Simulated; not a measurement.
# ZrIr (Pm-3m): equation of state with a fit from a Python script

Where is the equilibrium volume of ZrIr (Pm-3m), and how stiff is it? Aim: an equation of state with a fit, for ZrIr (Pm-3m), run from a script.

Program: an electronic-structure code through its Python package. Level of theory: DFT LDA, plane waves, PAW. These are calculated values, not measurements.

### Step 1. Starting point

Symmetry: Pm-3m, No. 221, cubic system. Conventional cell: a = 3.318 Å, b = 3.318 Å, c = 3.318 Å, α = 90.00°, β = 90.00°, γ = 90.00°. Around Zr (site symmetry m-3m) lie 8 Ir at 2.87 Å. Around Ir (site symmetry m-3m) lie 8 Zr at 2.87 Å.

The script holds or builds the structure itself.

### Step 2. Script

File zrir.py:

```python
'''Energy against volume for ZrIr, with a fit.'''

from dataclasses import dataclass

import dft as az
import numpy as np
from scipy.optimize import curve_fit


@dataclass
class Settings:
    cutoff_ev: int = 510
    filling: str = 'fermi_dirac'
    width_ev: float = 0.05
    xc: str = 'lda'
    kmesh: tuple[int, ...] = (9, 9, 9)


opts = Settings()

vectors0 = np.array([
    [3.318, 0.0, 0.0],
    [0.0, 3.318, 0.0],
    [0.0, 0.0, 3.318],
])
sites = [
    ('Zr', [0.5, 0.5, 0.5]),
    ('Ir', [0.0, 0.0, 0.0]),
]


def make_crystal(cell):
    crystal = az.Crystal(lattice=az.Lattice.of(cell))
    for symbol, position in sites:
        crystal = crystal.atom(symbol, position)
    return crystal

def vinet(v, e0, v0, b0, b1):
    eta = (v / v0) ** (1 / 3)
    return e0 + 2 * b0 * v0 / (b1 - 1) ** 2 * (2 - (5 + 3 * b1 * (eta - 1) - 3 * eta) * np.exp(-1.5 * (b1 - 1) * (eta - 1)))


def main() -> None:
    # uniform scaling of the cell
    volumes, energies = [], []
    for scale in np.linspace(0.92, 1.08, 7):
        cell = vectors0 * scale ** (1 / 3)
        calc = (
            make_crystal(cell).calculation()
            .basis(opts.cutoff_ev)
            .occupations(opts.filling, width=opts.width_ev)  # the run then minimises F = E - TS
            .functional(opts.xc)
            .kpoints(*opts.kmesh)
        )
        report = calc.run().report
        volumes.append(abs(np.linalg.det(cell)) / len(sites))
        energies.append(report['free_energy_ev'] / len(sites))
        print(f'V = {volumes[-1]:8.4f} A^3/atom  F = {energies[-1]:.5f} eV/atom')

    guess = (min(energies), volumes[int(np.argmin(energies))], 0.5, 4.5)
    (e0, v0, b0, b1), _ = curve_fit(vinet, np.array(volumes), np.array(energies), p0=guess, maxfev=20000)
    print(f'Vinet fit: V0 = {v0:.4f} A^3/atom, B0 = {160.21766 * b0:.1f} GPa, B1 = {b1:.2f}')
    print('largest residual', round(1000 * float(np.abs(vinet(np.array(volumes), e0, v0, b0, b1) - energies).max()), 3), 'meV/atom')


if __name__ == '__main__':
    main()
```

### Step 3. The input behind the calls

The package turns the script's settings into the engine's input (first run):

```yaml
crystal:
  lattice:
    - [3.2270497253941643, 0.0, 0.0]
    - [0.0, 3.2270497253941643, 0.0]
    - [0.0, 0.0, 3.2270497253941643]
  atoms:
    - { symbol: Zr, position: [0.5, 0.5, 0.5] }
    - { symbol: Ir, position: [0.0, 0.0, 0.0] }
basis:
  ecutwfc: 510.0
kpoints:
  mp_grid:
    grid: [9, 9, 9]
hamiltonian:
  xc: lda
scf:
  occupations:
    method: fermi_dirac
    width: 0.05
```

### Step 4. The run

Run with:

```
$ python zrir.py
```

Log:

```text
V =  16.8030 A^3/atom  F = -7871.19376 eV/atom
V =  17.2900 A^3/atom  F = -7871.19723 eV/atom
V =  17.7771 A^3/atom  F = -7871.18272 eV/atom
V =  18.2641 A^3/atom  F = -7871.15264 eV/atom
V =  18.7512 A^3/atom  F = -7871.10919 eV/atom
V =  19.2382 A^3/atom  F = -7871.05431 eV/atom
V =  19.7253 A^3/atom  F = -7870.98969 eV/atom
Vinet fit: V0 = 17.1326 A^3/atom, B0 = 219.0 GPa, B1 = 4.28
largest residual 0.027 meV/atom
```

Run time: 10 s. Hardware: 1 thread of Arm Neoverse V2, shared host; peak memory 0.44 GiB.

### Step 5. Inputs of later runs

The engine's inputs for some of the other runs:

Run 2, against run 1:

```diff
@@ -3,3 +3,3 @@
-    - [3.2270497253941643, 0.0, 0.0]
-    - [0.0, 3.2270497253941643, 0.0]
-    - [0.0, 0.0, 3.2270497253941643]
+    - [3.2579324604815096, 0.0, 0.0]
+    - [0.0, 3.2579324604815096, 0.0]
+    - [0.0, 0.0, 3.2579324604815096]
```

Run 4, against run 1:

```diff
@@ -3,3 +3,3 @@
-    - [3.2270497253941643, 0.0, 0.0]
-    - [0.0, 3.2270497253941643, 0.0]
-    - [0.0, 0.0, 3.2270497253941643]
+    - [3.318, 0.0, 0.0]
+    - [0.0, 3.318, 0.0]
+    - [0.0, 0.0, 3.318]
```

Run 5, against run 1:

```diff
@@ -3,3 +3,3 @@
-    - [3.2270497253941643, 0.0, 0.0]
-    - [0.0, 3.2270497253941643, 0.0]
-    - [0.0, 0.0, 3.2270497253941643]
+    - [3.347234986541922, 0.0, 0.0]
+    - [0.0, 3.347234986541922, 0.0]
+    - [0.0, 0.0, 3.347234986541922]
```

### Step 6. The engine's runs

The 7 runs, in the order started:

```
run  volume (Å³/atom)  energy from run 2 (meV/atom)  SCF cycles  CPU time (s)
  1            16.803                          3.47           6           1.1
  2            17.290                          0.00           6             1
  3            17.777                         14.51           6           1.3
  4            18.264                         44.59           6           1.3
  5            18.751                         88.05           6           1.3
  6            19.238                        142.93           6           1.3
  7            19.725                        207.54           6           1.4
```

Energies are free energies F = E - TS of the smeared occupations. 

### Step 7. Outcome

| quantity | value |
| --- | --- |
| runs compared | 7 |
| range of energy | 207.54 meV/atom |
| lowest point, volume (Å³/atom) | 17.290 |
| equilibrium volume (fit) | 17.13 Å³/atom |
| bulk modulus (fit) | 220 GPa |

A third-order Birch-Murnaghan fit through the 7 points (the script's own form differs a little) has its minimum at 17.13 Å³ an atom, 6.2 % below the typed cell, with a bulk modulus of 220 GPa and dB/dP = 4.4. From that minimum the energy rises by 4.5 meV an atom on the compressed side and 208.6 meV on the expanded side. The window is off centre, so dB/dP is rough. Notes:
- No spin polarisation was allowed.
- For a metal this k-point mesh is coarse: on a finer one energies can move by several to tens of meV an atom and pressures by half a GPa or more, differences at one mesh by less.
- Spin-orbit coupling, which matters for elements this heavy, is left out.
